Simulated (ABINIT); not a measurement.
# AgI (Fm-3m) in ABINIT: settings compared, part 2 of 2

ABINIT 10.8.3 (patched build).

### 3 Band structure, LDA

File run.abi:

```
# Datasets: ground state, then fixed potential
ndtset 2

# Pseudopotentials
pp_dirpath "./"
pseudos "I.LDA_PW-JTH.xml, Ag.LDA_PW-JTH.xml"

# Structure
acell 8.2432531924 8.2432531924 8.2432531924
rprim
     0.0000000000     0.7071067812     0.7071067812
     0.7071067812     0.0000000000     0.7071067812
     0.7071067812     0.7071067812     0.0000000000
ntypat 2
znucl 53 47
natom 2
typat 1 2
xred
     0.5000000000     0.5000000000     0.5000000000
     0.0000000000     0.0000000000     0.0000000000

# Plane-wave basis
ecut 17.0
pawecutdg 34.0

# Exchange and correlation
ixc 7

# Bands and occupations
occopt 3
tsmear 0.05 eV

# SCF cycle
nstep 100

# Output
iomode 3
prtwf 0
prteig 0
prtebands 0
enunit 1
prtden1 1

# Dataset 1
kptopt1 1
ngkpt1 8 8 8
nshiftk1 1
shiftk1 0.0 0.0 0.0
nband1 13
tolvrs1 1.0e-9

# Dataset 2: bands along G-X-W-K-G-L-U-W-L-K
iscf2 -2
getden2 1
nband2 19
nbdbuf2 4
tolwfr2 1.0e-11
kptopt2 -9
ndivsm2 5
prteig2 1
kptbounds2
     0.0000000000     0.0000000000     0.0000000000
     0.5000000000     0.0000000000     0.5000000000
     0.5000000000     0.2500000000     0.7500000000
     0.3750000000     0.3750000000     0.7500000000
     0.0000000000     0.0000000000     0.0000000000
     0.5000000000     0.5000000000     0.5000000000
     0.6250000000     0.2500000000     0.6250000000
     0.5000000000     0.2500000000     0.7500000000
     0.5000000000     0.5000000000     0.5000000000
     0.3750000000     0.3750000000     0.7500000000
```

Potentials or basis: JTH PAW LDA v2.0.

Command:

```
> mpirun --bind-to none -np 4 abinit run.abi > log 2>&1
```

run.abo:

```text
.Version 10.8.3 of ABINIT
 DATASET    1 : space group Fm -3 m (#225); Bravais cF (face-center cubic)
================================================================================
 Values of the parameters that define the memory need for DATASET  1.
     intxc =       0    ionmov =       0      iscf =      17    lmnmax =      18
     lnmax =       6     mgfft =      32  mpssoang =       3    mqgrid =    3001
     natom =       2  nloc_mem =       2    nspden =       1   nspinor =       1
    nsppol =       1      nsym =      48    n1xccc =       1    ntypat =       2
    occopt =       3   xclevel =       1
       mpw =        1337          nfft =       32768          nkpt =          29
Pmy_natom=         1
 PAW method is used; the additional fine FFT grid is defined by:
   mgfftf=        45    nfftf =     91125
================================================================================
================================================================================

 DATASET    2 : space group Fm -3 m (#225); Bravais cF (face-center cubic)
================================================================================
 Values of the parameters that define the memory need for DATASET  2.
     intxc =       0    ionmov =       0      iscf =      -2    lmnmax =      18
     lnmax =       6     mgfft =      32  mpssoang =       3    mqgrid =    3001
     natom =       2  nloc_mem =       2    nspden =       1   nspinor =       1
    nsppol =       1      nsym =      48    n1xccc =       1    ntypat =       2
    occopt =       3   xclevel =       1
       mpw =        1353          nfft =       32768          nkpt =          87
Pmy_natom=         1
 PAW method is used; the additional fine FFT grid is defined by:
   mgfftf=        45    nfftf =     91125
================================================================================
================================================================================

--------------------------------------------------------------------------------
------------- Echo of variables that govern the present computation ------------
--------------------------------------------------------------------------------
 -outvars: echo values of preprocessed input variables --------
            acell      8.2432531924E+00  8.2432531924E+00  8.2432531924E+00 Bohr
[... 1036 lines left out ...]
              =  4.362141730162  4.362141730162  4.362141730162 angstroms
 Eigenvalues (   eV  ) for nkpt=  87  k points:
 kpt#   1, nband= 19, wtk=  1.00000, kpt=  0.0000  0.0000  0.0000 (reduced coord)
 -15.30388   -5.57515   -5.57515   -5.52603   -5.52603   -5.52603   -3.69985   -3.69985
  -3.69985   -1.71406    5.81229    5.81229    5.81229    7.00539    7.00539    7.00539
   7.04748    8.68378    8.68378
 kpt#   2, nband= 19, wtk=  1.00000, kpt=  0.0357  0.0000  0.0357 (reduced coord)
 -15.29590   -5.61473   -5.57376   -5.52836   -5.52836   -5.52834   -3.75620   -3.70512
  -3.70512   -1.57512    5.65996    5.75418    5.75418    6.56401    7.12543    7.12543
   7.24171    8.69757    9.06170
 kpt#   3, nband= 19, wtk=  1.00000, kpt=  0.0714  0.0000  0.0714 (reduced coord)
 -15.27239   -5.72796   -5.56963   -5.53515   -5.53472   -5.53472   -3.87760   -3.72166
  -3.72166   -1.21526    5.34799    5.63565    5.63565    5.74568    7.42929    7.42929
   7.67928    8.73913    9.65057
 kpt#   4, nband= 19, wtk=  1.00000, kpt=  0.1071  0.0000  0.1071 (reduced coord)
 -15.23461   -5.89704   -5.56297   -5.54619   -5.54329   -5.54329   -3.99700   -3.75141
  -3.75141   -0.73320    4.88926    5.01039    5.53082    5.53082    7.84111    7.84111
   8.22564    8.80847   10.08919
 kpt#   5, nband= 19, wtk=  1.00000, kpt=  0.1429  0.0000  0.1429 (reduced coord)
[... 317 lines left out ...]
  -3.15114    0.33015    2.97727    4.31326    4.95127    7.26980    8.72267    9.85467
  11.77058   12.99254   14.29381
 kpt#  85, nband= 19, wtk=  1.00000, kpt=  0.4028  0.4028  0.6944 (reduced coord)
 -14.69370   -6.65273   -6.21959   -6.19822   -5.36116   -5.29369   -5.00412   -4.43683
  -3.33246    0.02369    3.31480    4.69397    5.03672    7.01374    8.71835   10.47558
  12.14888   13.21587   14.13845
 kpt#  86, nband= 19, wtk=  1.00000, kpt=  0.3889  0.3889  0.7222 (reduced coord)
 -14.68594   -6.49731   -6.19695   -6.14175   -5.36575   -5.28552   -4.98099   -4.68578
  -3.50855   -0.25010    3.50127    5.05399    5.22256    6.78967    8.80104   11.07259
  12.48706   13.30832   13.97230
 kpt#  87, nband= 19, wtk=  1.00000, kpt=  0.3750  0.3750  0.7500 (reduced coord)
 -14.68331   -6.35669   -6.20265   -6.08076   -5.37101   -5.27743   -4.98772   -4.79406
  -3.67390   -0.48887    3.54756    5.36733    5.44630    6.67006    8.99154   11.38044
  12.85183   13.16167   13.74972

== END DATASET(S) ==============================================================
================================================================================

 -outvars: echo values of variables after computation  --------
            acell      8.2432531924E+00  8.2432531924E+00  8.2432531924E+00 Bohr
           etotal1    -5.0128426623E+01
            fcart1    -0.0000000000E+00 -0.0000000000E+00 -0.0000000000E+00
                      -0.0000000000E+00 -0.0000000000E+00 -0.0000000000E+00
            rprim      0.0000000000E+00  7.0710678120E-01  7.0710678120E-01
                       7.0710678120E-01  0.0000000000E+00  7.0710678120E-01
                       7.0710678120E-01  7.0710678120E-01  0.0000000000E+00
           strten1     1.7475746809E-04  1.7475746809E-04  1.7475746809E-04
                       0.0000000000E+00  0.0000000000E+00  0.0000000000E+00
           xangst      3.0844999980E+00  3.0844999980E+00  3.0844999980E+00
                       0.0000000000E+00  0.0000000000E+00  0.0000000000E+00
             xred      5.0000000000E-01  5.0000000000E-01  5.0000000000E-01
                       0.0000000000E+00  0.0000000000E+00  0.0000000000E+00
 Calculation completed.
```

What came out:

| Quantity | Value |
| --- | --- |
| Free energy | -1364.0640 eV |
| Pressure | -5.1 GPa |
| Band gap on the k mesh | 0.50 eV, indirect (least direct gap 1.99 eV) |
| Band gap along the path | 0.50 eV, indirect (least direct gap 1.99 eV) |
| Valence electrons inside the program's atomic spheres | I 3.96; Ag 9.64 |

Levels at the corners of the path, in eV from the valence-band top:
```tsv
point	band 6	band 7	band 8	band 9	band 10	band 11	band 12	band 13
Γ	-3.10	-1.28	-1.28	-1.28	0.71	8.24	8.24	8.24
X	-2.82	-2.67	-2.33	-2.33	0.50	5.59	9.03	9.77
W	-2.76	-2.50	-2.50	-1.93	2.92	5.86	6.94	6.94
K	-2.85	-2.56	-2.37	-1.25	1.93	5.97	7.79	7.87
Γ	-3.10	-1.28	-1.28	-1.28	0.71	8.24	8.24	8.24
L	-2.89	-2.57	0.00	0.00	3.24	5.30	5.30	5.68
U	-2.85	-2.56	-2.37	-1.25	1.93	5.97	7.79	7.87
W	-2.76	-2.50	-2.50	-1.93	2.92	5.86	6.94	6.94
L	-2.89	-2.57	0.00	0.00	3.24	5.30	5.30	5.68
K	-2.85	-2.56	-2.37	-1.25	1.93	5.97	7.79	7.87
```

Caveat: spin-orbit coupling is left out, which moves the levels of the heavy elements. A hybrid or GW would open this gap; LDA tends to underestimate it.

### 4 Band structure, r2SCAN

run.abi, as its differences from that of step 3:

```diff
@@ -5,3 +5,3 @@
 pp_dirpath "./"
-pseudos "I.LDA_PW-JTH.xml, Ag.LDA_PW-JTH.xml"
+pseudos "I.GGA_PBE-JTH.xml, Ag.GGA_PBE-JTH.xml"
 
@@ -22,7 +22,9 @@
 # Plane-wave basis
-ecut 17.0
-pawecutdg 34.0
+ecut 20.0
+pawecutdg 40.0
 
 # Exchange and correlation
-ixc 7
+ixc -497498
+usekden 1
+pawxcdev 0
 
@@ -42,2 +44,3 @@
 prtden1 1
+prtkden1 1
 
@@ -49,3 +52,3 @@
 nband1 13
-tolvrs1 1.0e-9
+tolvrs1 1.0e-7
 
@@ -54,2 +57,3 @@
 getden2 1
+getkden2 1
 nband2 19
```

Potentials or basis: JTH PAW PBE v2.0.

Command:

```
> mpirun --bind-to none -np 4 abinit run.abi > log 2>&1
```

Results (log left out):

```
Free energy                                           : -238.5913 eV
Pressure                                              : -0.8 GPa
Band gap on the k mesh                                : 1.17 eV, indirect (least direct gap 2.92 eV)
Band gap along the path                               : 1.17 eV, indirect (least direct gap 2.92 eV)
Valence electrons inside the program's atomic spheres : I 3.97; Ag 9.64
```

Levels at the corners of the path, in eV from the valence-band top:
```csv
point,band 5,band 6,band 7,band 8,band 9,band 10,band 11,band 12,band 13,band 14
Γ,-3.07,-3.07,-1.33,-1.33,-1.33,1.58,8.69,8.69,8.69,10.13
X,-2.80,-2.80,-2.61,-2.39,-2.39,1.17,5.98,9.94,10.79,10.79
W,-2.80,-2.71,-2.50,-2.50,-1.80,3.48,6.66,7.49,7.49,12.21
K,-2.91,-2.83,-2.55,-2.29,-1.24,2.56,6.50,8.56,8.56,9.98
Γ,-3.07,-3.07,-1.33,-1.33,-1.33,1.58,8.69,8.69,8.69,10.13
L,-2.87,-2.87,-2.53,0.00,0.00,3.90,5.93,5.93,6.50,11.32
U,-2.91,-2.83,-2.55,-2.29,-1.24,2.56,6.50,8.56,8.56,9.98
W,-2.80,-2.71,-2.50,-2.50,-1.80,3.48,6.66,7.49,7.49,12.21
L,-2.87,-2.87,-2.53,0.00,0.00,3.90,5.93,5.93,6.50,11.32
K,-2.91,-2.83,-2.55,-2.29,-1.24,2.56,6.50,8.56,8.56,9.98
```

Caveat: totals of a meta-GGA on PAW files have another zero than those of a GGA; the PAW data sets were made with another functional, which shifts forces and pressure a little; spin-orbit coupling is left out, which moves the levels of the heavy elements.

### 5 Summary

| level | potentials or basis | cutoff (eV) | fine-grid cutoff | gap on the mesh (eV) | pressure (GPa) |
| --- | --- | --- | --- | --- | --- |
| PBEsol | PseudoDojo NC SR PBEsol v0.4.1 standard | 1116 | - | 0.63 | -3.2 |
| LDA | JTH PAW LDA v2.0 | 463 | 925.187 eV | 0.50 | -5.1 |
| r2SCAN | JTH PAW PBE v2.0 | 544 | 1088.46 eV | 1.17 | -0.8 |

Alike in all rows: task band structure; no spin polarisation; cell as given; k mesh 8 × 8 × 8; smearing fermi-dirac 0.05 eV.

Caveats: spin-orbit coupling is left out, which moves the levels of the heavy elements; totals of a meta-GGA on PAW files have another zero than those of a GGA (some runs); the PAW data sets were made with another functional, which shifts forces and pressure a little (some runs).

Total energies depend on the potentials used, so only differences within one code and one set of settings carry meaning.
